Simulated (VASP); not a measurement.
# Al2Ru (I4/mmm) in VASP: notebook

One crystal, Al2Ru, is run at these levels: PBE; tasks: equation of state.

Program: VASP 6.6.1. These are calculated values, not measurements. Logs are shortened: lines on timing, memory, paths and dates and some standing lists are left out, and cuts for length are marked.

## 1. The undisturbed crystal

It takes space group I4/mmm (No. 139, tetragonal). Conventional cell: a = 3.121 Å, b = 3.121 Å, c = 8.444 Å, α = 90.00°, β = 90.00°, γ = 90.00°. Around Ru (site symmetry 4/mmm) lie 10 Al at 2.58 to 2.88 Å. Al (site symmetry 4mm) is surrounded by 5 Ru at 2.58 to 2.88 Å and 5 Al at 2.69 Å.

The cell comes from a database or a generator and needn't be the stable form of this composition.

## 2. Equation of state, PBE, 13.30 Å³/atom

File INCAR:

```
SYSTEM = Al2Ru
ADDGRID  = .FALSE.      
ALGO     = Normal         ! electronic algorithm
EDIFF    = 1E-8           ! SCF threshold, eV
ENCUT    = 900            ! plane-wave cutoff, eV
GGA      = PE             ! functional
ISIF     = 2              ! what is computed and relaxed
ISMEAR   = 1              ! smearing method
LASPH    = .TRUE.         ! aspherical terms in the spheres
LCHARG   = .FALSE.        ! write CHGCAR
LREAL    = .FALSE.        ! projectors in reciprocal space
LWAVE    = .FALSE.        ! write WAVECAR
NELM     = 100            ! most SCF steps
PREC     = Accurate       ! precision mode
SIGMA    = 0.05           ! smearing width, eV
```

File KPOINTS:

```
k-points
0
G
  10 10 10
  0 0 0
```

File POSCAR:

```
Al2Ru
1.0
   -1.5446587077      1.5446587077      4.1791581733
    1.5446587077     -1.5446587077      4.1791581733
    1.5446587077      1.5446587077     -4.1791581733
Ru Al
1 2
Direct
    0.0000000000      0.0000000000      0.0000000000
    0.3407978100      0.3407978100      0.0000000000
    0.6592021900      0.6592021900      0.0000000000
```

Potentials or basis: VASP PAW PBE potentials, release 64 (Ru_pv, Al).

Launch:

```
$ cat potpaw_PBE.64/Ru_pv/POTCAR potpaw_PBE.64/Al/POTCAR > POTCAR
$ mpirun -np 1 vasp_std > vasp.out
```

OUTCAR:

```text
SYSTEM = Al2Ru
   EDIFF = 1E-8
   ENCUT = 900
   GGA = PE
   ISIF = 2
   ISMEAR = 1
   LASPH = .TRUE.
   LREAL = .FALSE.
   NELM = 100
   PREC = Accurate

 ion  position               nearest neighbor table
   1  0.000  0.000  0.000-   3 2.56   3 2.56   3 2.56   2 2.56   3 2.56   2 2.56   2 2.56   2 2.56
                             2 2.85   3 2.85
   2  0.341  0.341  0.000-   1 2.56   1 2.56   1 2.56   1 2.56   3 2.66   3 2.66   3 2.66   3 2.66
                             3 2.66   1 2.85
   3  0.659  0.659  0.000-   1 2.56   1 2.56   1 2.56   1 2.56   2 2.66   2 2.66   2 2.66   2 2.66
                             2 2.66   1 2.85

  LATTYP: Found a body centered tetragonal cell.
 ALAT       =     3.0893174154
 C/A-ratio  =     2.7055544066

  Lattice vectors:

 A1 = (  -1.5446587077,   1.5446587077,   4.1791581733)
 A2 = (   1.5446587077,  -1.5446587077,   4.1791581733)
 A3 = (   1.5446587077,   1.5446587077,  -4.1791581733)

Analysis of symmetry for initial positions (statically):
=====================================================================
 Subroutine PRICEL returns:
 Original cell was already a primitive cell.

 Routine SETGRP: Setting up the symmetry group for a
 body centered tetragonal supercell.

 Subroutine GETGRP returns: Found 16 space group operations
 (whereof 16 operations were pure point group operations)
 out of a pool of 16 trial point group operations.

The static configuration has the point symmetry D_4h.

Analysis of symmetry for dynamics (positions and initial velocities):
=====================================================================
 Subroutine PRICEL returns:
 Original cell was already a primitive cell.

 Routine SETGRP: Setting up the symmetry group for a
 body centered tetragonal supercell.

 Subroutine GETGRP returns: Found 16 space group operations
 (whereof 16 operations were pure point group operations)
 out of a pool of 16 trial point group operations.

The dynamic configuration has the point symmetry D_4h.

 Subroutine INISYM returns: Found 16 space group operations
 (whereof 16 operations are pure point group operations),
 and found     1 'primitive' translations

----------------------------------------------------------------------------------------

                                     Primitive cell

  volume of cell :      39.8854

[... 102 lines left out ...]
   NUPDOWN=      -1.0000    fix difference up-down
   EMIN   =  10.00;   EMAX   =-10.00  energy-range for DOS
   EFERMI =   0.00;   METHOD = LEGACY
   ISMEAR =     1;   SIGMA  =   0.05  broadening in eV -4-tet -1-fermi 0-gaus
   EFERMI_NEDOS =   21; number of points for ismear=-14 and -15
   IALGO  =     38    algorithm
   IMIX   =      4    mixing-type and parameters
     AMIX     =   0.40;   BMIX     =  1.00
     AMIX_MAG =   1.60;   BMIX_MAG =  1.00
  volume/ion in A,a.u.               =      13.30        89.72
  Fermi-wavevector in a.u.,A,eV,Ry     =   1.300609  2.457795 23.015407  1.691585
  Thomas-Fermi vector in A             =   2.431797
   LORBIT       =      0    0 simple, 1 ext, 2 COOP (PROOUT), +10 PAW based schemes
   GGA     = PE    functional components
   LHFCALC =     F    Hartree Fock is set to
   AEXX    =    0.0000 exact exchange contribution
   IVDW    =     0    specifies the selected vdW correction
   LEPSILON=     F    determine dielectric tensor
   LRPA    =     F    only Hartree local field effects (RPA)
 non-spin polarized calculation
 Methfessel and Paxton  Order N= 1 SIGMA  =   0.05
  energy-cutoff  :      900.00
  volume of cell :       39.89
 maximum number of plane-waves:      2477
 NGX is ok and might be reduce to    48
   NGX = 23   NGY = 23   NGZ = 23

 number of electron      20.0000001 magnetization

 Free energy of the ion-electron system (eV)
  ---------------------------------------------------
  ext. energy  EPLUGINS =         0.00000000
  ---------------------------------------------------
  free energy    TOTEN  =       -18.64917191 eV

  energy without entropy =      -18.64920886  energy(sigma->0) =      -18.64918423

 E-fermi :  11.1275     XC(G=0): -12.0643

 val. band max:       11.1108930418   @ k =   0.5000   0.5000   0.2000
 cond. band min:      11.1445892771   @ k =   0.5000   0.5000   0.1000
 fundamental gap:      0.0336962353
 Fermi energy:        11.1274592228

 k-point     1 :       0.0000    0.0000    0.0000
  band No.  band energies     occupation
      1     -31.6332      2.00000
      2     -31.6332      2.00000
      3     -31.5567      2.00000
      4      -0.0919      2.00000
      5       5.4405      2.00000
      6       7.0728      2.00000
      7       8.9761      2.00000
      8       8.9761      2.00000
      9       9.0556      2.00000
     10      10.0404      2.00000
     11      13.5514      0.00000
     12      15.6637      0.00000
     13      17.3060      0.00000
     14      17.3060      0.00000
[... 377 lines left out ...]
      1     -31.7567      2.00000
      2     -31.7163      2.00000
      3     -31.5344      2.00000
      4       4.1442      2.00000
      5       5.0790      2.00000
      6       6.7742      2.00000
      7       7.6877      2.00000
      8       8.4759      2.00000
      9       8.7392      2.00000
     10      10.0211      2.00000
     11      11.3382     -0.00000
     12      13.3138      0.00000
     13      15.2589      0.00000
     14      15.8003      0.00000

 [... further k-points ...]

------------------------ aborting loop because EDIFF is reached ----------------------------------------

  FORCE on cell =-STRESS in cart. coord.  units (eV):
  Direction    XX          YY          ZZ          XY          YZ          ZX
  --------------------------------------------------------------------------------------
  -------------------------------------------------------------------------------------
  Total        2.5746170      2.5746170      2.4084691      0.0000000      0.0000000      0.0000000
  in kB      103.4211429    103.4211429     96.7470638      0.0000000      0.0000000      0.0000000
  external PRESSURE =     101.1964498 kB  Pullay stress =       0.0000000 kB

 VOLUME and BASIS-vectors are now :
 -----------------------------------------------------------------------------
  energy-cutoff  :      900.00
  volume of cell :       39.89
      direct lattice vectors                 reciprocal lattice vectors
    -1.544658708  1.544658708  4.179158173     0.000000000  0.323696100  0.119641320
     1.544658708 -1.544658708  4.179158173     0.323696100  0.000000000  0.119641320
     1.544658708  1.544658708 -4.179158173     0.323696100  0.323696100  0.000000000

 POSITION                                       TOTAL-FORCE (eV/Angst)
 -----------------------------------------------------------------------------------
      0.00000      0.00000      0.00000         0.000000      0.000000      0.000000
      0.00000      0.00000      2.84850        -0.000000     -0.000000     -0.165364
      0.00000      0.00000      5.50982        -0.000000     -0.000000      0.165364
 -----------------------------------------------------------------------------------
    total drift:                               -0.000000      0.000000     -0.000000

  FREE ENERGIE OF THE ION-ELECTRON SYSTEM (eV)
  ---------------------------------------------------
  free  energy   TOTEN  =       -18.6491719107 eV

  energy  without entropy=      -18.6492088586  energy(sigma->0) =      -18.64918423
```

stdout:

```text
POSCAR found type information on POSCAR RuAl
 POSCAR found :  2 types and       3 ions
 scaLAPACK will be used
 LDA part: xc-table for (Slater+PW92), standard interpolation
 POSCAR, INCAR and KPOINTS ok, starting setup
 FFT: planning ... GRIDC
 FFT: planning ... GRID_SOFT
 FFT: planning ... GRID
 WAVECAR not read
 entering main loop
```

Run time: 2.4 min. Hardware: 1 thread of Intel Xeon 6975P-C (Granite Rapids), shared host; peak memory 0.4 GiB.

What came out:

* Free energy: -18.6492 eV
* Pressure: 10.1 GPa
* Largest force: 0.165 eV/Å
* Band gap on the k mesh: none (metal or under the smearing width)

## 3. Equation of state, PBE, 14.12 Å³/atom

INCAR is that of step 2.

KPOINTS is that of step 2.

File POSCAR:

```
Al2Ru
1.0
   -1.5758723438      1.5758723438      4.2636083640
    1.5758723438     -1.5758723438      4.2636083640
    1.5758723438      1.5758723438     -4.2636083640
Ru Al
1 2
Direct
    0.0000000000      0.0000000000      0.0000000000
    0.3407978100      0.3407978100      0.0000000000
    0.6592021900      0.6592021900      0.0000000000
```

Potentials or basis: VASP PAW PBE potentials, release 64 (Ru_pv, Al).

Launch:

```
$ cat potpaw_PBE.64/Ru_pv/POTCAR potpaw_PBE.64/Al/POTCAR > POTCAR
$ mpirun -np 1 vasp_std > vasp.out
```

Run time: 2.3 min. Hardware: 1 thread of Intel Xeon 6975P-C (Granite Rapids), shared host; peak memory 0.4 GiB.

The run converged. Its results:

```
Free energy            : -18.7126 eV
Pressure               : -1.3 GPa
Largest force          : 0.035 eV/Å
Band gap on the k mesh : none (metal or under the smearing width)
```

## 4. Equation of state, PBE, 13.30 Å³/atom

INCAR, as its differences from that of step 3:

```diff
@@ -3,4 +3,4 @@
 ALGO     = Normal         ! electronic algorithm
-EDIFF    = 1E-8           ! SCF threshold, eV
-ENCUT    = 900            ! plane-wave cutoff, eV
+EDIFF    = 1E-6           ! SCF threshold, eV
+ENCUT    = 250            ! plane-wave cutoff, eV
 GGA      = PE             ! functional
@@ -14,2 +14,2 @@
 PREC     = Accurate       ! precision mode
-SIGMA    = 0.05           ! smearing width, eV
+SIGMA    = 0.1            ! smearing width, eV
```

File KPOINTS:

```
k-points
0
G
  3 3 3
  0 0 0
```

File POSCAR:

```
Al2Ru
1.0
   -1.5446587077      1.5446587077      4.1791581733
    1.5446587077     -1.5446587077      4.1791581733
    1.5446587077      1.5446587077     -4.1791581733
Ru Al
1 2
Direct
    0.0000000000      0.0000000000      0.0000000000
    0.3407978100      0.3407978100      0.0000000000
    0.6592021900      0.6592021900      0.0000000000
```

Launch:

```
$ cat potpaw_PBE.64/Ru_pv/POTCAR potpaw_PBE.64/Al/POTCAR > POTCAR
$ mpirun -np 1 vasp_std > vasp.out
```

Run time: 2.6 s. Hardware: 1 thread of Intel Xeon 6975P-C (Granite Rapids), shared host; peak memory 0.13 GiB.

These settings aren't checked as converged: the numbers below hold their error.

Results:

```yaml
Free_energy: -18.6374 eV
Largest_force: 0.210 eV/Å
Band_gap_on_the_k_mesh: 0.52 eV, indirect (least direct gap 1.54 eV)
```

Caveat: the k mesh is coarse (spacing up to 0.96 Å⁻¹), so the values aren't converged; the cutoff is under 1.25 times the usual one of these potentials, so pressure, stress and relaxed cells hold a basis-set (Pulay) error; an odd mesh through Γ misses points on the zone boundary, where band edges often lie.

## 5. Equation of state, PBE, 14.12 Å³/atom

INCAR is that of step 4.

KPOINTS is that of step 4.

File POSCAR:

```
Al2Ru
1.0
   -1.5758723438      1.5758723438      4.2636083640
    1.5758723438     -1.5758723438      4.2636083640
    1.5758723438      1.5758723438     -4.2636083640
Ru Al
1 2
Direct
    0.0000000000      0.0000000000      0.0000000000
    0.3407978100      0.3407978100      0.0000000000
    0.6592021900      0.6592021900      0.0000000000
```

Launch:

```
$ cat potpaw_PBE.64/Ru_pv/POTCAR potpaw_PBE.64/Al/POTCAR > POTCAR
$ mpirun -np 1 vasp_std > vasp.out
```

Wall time 3.5 s (1 thread of Intel Xeon 6975P-C (Granite Rapids), shared host); peak memory 0.14 GiB.

The run converged, but some of its settings lie outside the range that counts as converged, so its numbers aren't taken as properties of the crystal.

Results:

```yaml
Free_energy: -18.7167 eV
Largest_force: 0.036 eV/Å
Band_gap_on_the_k_mesh: 0.51 eV, indirect (least direct gap 1.46 eV)
```

Caveat: the k mesh is coarse (spacing up to 0.94 Å⁻¹), so the values aren't converged; the cutoff is under 1.25 times the usual one of these potentials, so pressure, stress and relaxed cells hold a basis-set (Pulay) error; an odd mesh through Γ misses points on the zone boundary, where band edges often lie.

## 6. Equation of state, PBE, 13.30 Å³/atom

INCAR, as its differences from that of step 5:

```diff
@@ -4,3 +4,3 @@
 EDIFF    = 1E-6           ! SCF threshold, eV
-ENCUT    = 250            ! plane-wave cutoff, eV
+ENCUT    = 300            ! plane-wave cutoff, eV
 GGA      = PE             ! functional
```

KPOINTS is that of step 5.

File POSCAR:

```
Al2Ru
1.0
   -1.5446587077      1.5446587077      4.1791581733
    1.5446587077     -1.5446587077      4.1791581733
    1.5446587077      1.5446587077     -4.1791581733
Ru Al
1 2
Direct
    0.0000000000      0.0000000000      0.0000000000
    0.3407978100      0.3407978100      0.0000000000
    0.6592021900      0.6592021900      0.0000000000
```

Potentials or basis: VASP PAW PBE potentials, release 64 (Ru_pv, Al).

Launch:

```
$ cat potpaw_PBE.64/Ru_pv/POTCAR potpaw_PBE.64/Al/POTCAR > POTCAR
$ mpirun -np 1 vasp_std > vasp.out
```

It took 3.3 s on 1 thread of Intel Xeon 6975P-C (Granite Rapids), shared host; peak memory 0.14 GiB.

The run converged, but some of its settings lie outside the range that counts as converged, so its numbers aren't taken as properties of the crystal.

What came out:

```yaml
Free_energy: -18.6655 eV
Pressure: 10.3 GPa
Largest_force: 0.206 eV/Å
Band_gap_on_the_k_mesh: 0.53 eV, indirect (least direct gap 1.54 eV)
```

Caveat: the k mesh is coarse (spacing up to 0.96 Å⁻¹), so the values aren't converged; an odd mesh through Γ misses points on the zone boundary, where band edges often lie.

## 7. Equation of state, PBE, 14.12 Å³/atom

INCAR is that of step 6.

KPOINTS is that of step 6.

File POSCAR:

```
Al2Ru
1.0
   -1.5758723438      1.5758723438      4.2636083640
    1.5758723438     -1.5758723438      4.2636083640
    1.5758723438      1.5758723438     -4.2636083640
Ru Al
1 2
Direct
    0.0000000000      0.0000000000      0.0000000000
    0.3407978100      0.3407978100      0.0000000000
    0.6592021900      0.6592021900      0.0000000000
```

Launch:

```
$ cat potpaw_PBE.64/Ru_pv/POTCAR potpaw_PBE.64/Al/POTCAR > POTCAR
$ mpirun -np 1 vasp_std > vasp.out
```

Wall time 3.2 s (1 thread of Intel Xeon 6975P-C (Granite Rapids), shared host); peak memory 0.14 GiB.

The run converged, but some of its settings lie outside the range that counts as converged, so its numbers aren't taken as properties of the crystal.

What came out:

```
Free energy            : -18.7403 eV
Pressure               : -1.1 GPa
Largest force          : 0.032 eV/Å
Band gap on the k mesh : 0.51 eV, indirect (least direct gap 1.46 eV)
```

Caveat: the k mesh is coarse (spacing up to 0.94 Å⁻¹), so the values aren't converged; an odd mesh through Γ misses points on the zone boundary, where band edges often lie.

## 8. Equation of state, PBE, 13.30 Å³/atom

INCAR, as its differences from that of step 7:

```diff
@@ -4,3 +4,3 @@
 EDIFF    = 1E-6           ! SCF threshold, eV
-ENCUT    = 300            ! plane-wave cutoff, eV
+ENCUT    = 350            ! plane-wave cutoff, eV
 GGA      = PE             ! functional
```

KPOINTS is that of step 7.

File POSCAR:

```
Al2Ru
1.0
   -1.5446587077      1.5446587077      4.1791581733
    1.5446587077     -1.5446587077      4.1791581733
    1.5446587077      1.5446587077     -4.1791581733
Ru Al
1 2
Direct
    0.0000000000      0.0000000000      0.0000000000
    0.3407978100      0.3407978100      0.0000000000
    0.6592021900      0.6592021900      0.0000000000
```

Launch:

```
$ cat potpaw_PBE.64/Ru_pv/POTCAR potpaw_PBE.64/Al/POTCAR > POTCAR
$ mpirun -np 1 vasp_std > vasp.out
```

It took 4 s on 1 thread of Intel Xeon 6975P-C (Granite Rapids), shared host; peak memory 0.16 GiB.

The run converged, but some of its settings lie outside the range that counts as converged, so its numbers aren't taken as properties of the crystal.

What came out:

- Free energy: -18.6717 eV
- Pressure: 9.9 GPa
- Largest force: 0.202 eV/Å
- Band gap on the k mesh: 0.52 eV, indirect (least direct gap 1.54 eV)

Caveat: the k mesh is coarse (spacing up to 0.96 Å⁻¹), so the values aren't converged; an odd mesh through Γ misses points on the zone boundary, where band edges often lie.

## 9. Equation of state, PBE, 14.12 Å³/atom

INCAR is that of step 8.

KPOINTS is that of step 8.

File POSCAR:

```
Al2Ru
1.0
   -1.5758723438      1.5758723438      4.2636083640
    1.5758723438     -1.5758723438      4.2636083640
    1.5758723438      1.5758723438     -4.2636083640
Ru Al
1 2
Direct
    0.0000000000      0.0000000000      0.0000000000
    0.3407978100      0.3407978100      0.0000000000
    0.6592021900      0.6592021900      0.0000000000
```

Potentials or basis: VASP PAW PBE potentials, release 64 (Ru_pv, Al).

Launch:

```
$ cat potpaw_PBE.64/Ru_pv/POTCAR potpaw_PBE.64/Al/POTCAR > POTCAR
$ mpirun -np 1 vasp_std > vasp.out
```

Wall time 4.3 s (1 thread of Intel Xeon 6975P-C (Granite Rapids), shared host); peak memory 0.15 GiB.

These settings aren't checked as converged: the numbers below hold their error.

What came out:

- Free energy: -18.7425 eV
- Pressure: -1.5 GPa
- Largest force: 0.027 eV/Å
- Band gap on the k mesh: 0.51 eV, indirect (least direct gap 1.46 eV)

Caveat: the k mesh is coarse (spacing up to 0.94 Å⁻¹), so the values aren't converged; an odd mesh through Γ misses points on the zone boundary, where band edges often lie.

## 10. Equation of state, PBE, 13.30 Å³/atom

INCAR, as its differences from that of step 9:

```diff
@@ -4,3 +4,3 @@
 EDIFF    = 1E-6           ! SCF threshold, eV
-ENCUT    = 350            ! plane-wave cutoff, eV
+ENCUT    = 250            ! plane-wave cutoff, eV
 GGA      = PE             ! functional
```

File KPOINTS:

```
k-points
0
G
  4 4 4
  0 0 0
```

File POSCAR:

```
Al2Ru
1.0
   -1.5446587077      1.5446587077      4.1791581733
    1.5446587077     -1.5446587077      4.1791581733
    1.5446587077      1.5446587077     -4.1791581733
Ru Al
1 2
Direct
    0.0000000000      0.0000000000      0.0000000000
    0.3407978100      0.3407978100      0.0000000000
    0.6592021900      0.6592021900      0.0000000000
```

Launch:

```
$ cat potpaw_PBE.64/Ru_pv/POTCAR potpaw_PBE.64/Al/POTCAR > POTCAR
$ mpirun -np 1 vasp_std > vasp.out
```

It took 2.8 s on 1 thread of Intel Xeon 6975P-C (Granite Rapids), shared host; peak memory 0.13 GiB.

The run converged, but some of its settings lie outside the range that counts as converged, so its numbers aren't taken as properties of the crystal.

Results:

- Free energy: -18.5396 eV
- Largest force: 0.243 eV/Å
- Band gap on the k mesh: 0.12 eV, indirect (least direct gap 0.63 eV)

Caveat: the k mesh is coarse (spacing up to 0.72 Å⁻¹), so the values aren't converged; the cutoff is under 1.25 times the usual one of these potentials, so pressure, stress and relaxed cells hold a basis-set (Pulay) error.

(Part 1 of 8 ends here.)
